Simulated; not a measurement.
Crystal: SrO.

```
CELL_PARAMETERS angstrom
3.55329 0.00000 0.00000
-1.77664 3.07724 0.00000
0.00000 0.00000 6.21730
ATOMIC_POSITIONS crystal
Sr 0.66667 0.33333 0.75000
Sr 0.33333 0.66667 0.25000
O 0.00000 0.00000 0.50000
O 0.00000 0.00000 0.00000
```

Measurements of this composition are mostly on another form, of space group No. 225.

Base run:

```yaml
Program: an electronic-structure code
Functional: r2SCAN
Potentials_or_basis: all-electron LAPW, scalar-relativistic
Cutoff: 199 eV (chosen from the basis error)
Basis_error_allowed: 0.002 eV/atom
k_mesh: 9 × 9 × 5
Occupations: fermi-dirac, width 0.05 eV
Spin: no spin polarisation
```

Its results: band gap on the k mesh 3.56 eV, indirect (least direct gap 3.66 eV); pressure -0.4 GPa.

The run is repeated on the same cell with these changes: functional from r2SCAN to LDA. What comes out?

Band gap on the k mesh 2.87 eV, direct; pressure -5.6 GPa.

r2SCAN gives the wider gap, since meta-GGAs in the generalised Kohn-Sham scheme recover part of the derivative discontinuity.

Wall times with 4 atoms in the input: LDA band structure, 13 s; r2SCAN band structure, 14 s. They ran on 2 threads of Intel Xeon Platinum 8488C (Sapphire Rapids). This isn't a like-for-like benchmark. The hosts were shared, so the times are rough. The program was a development build.
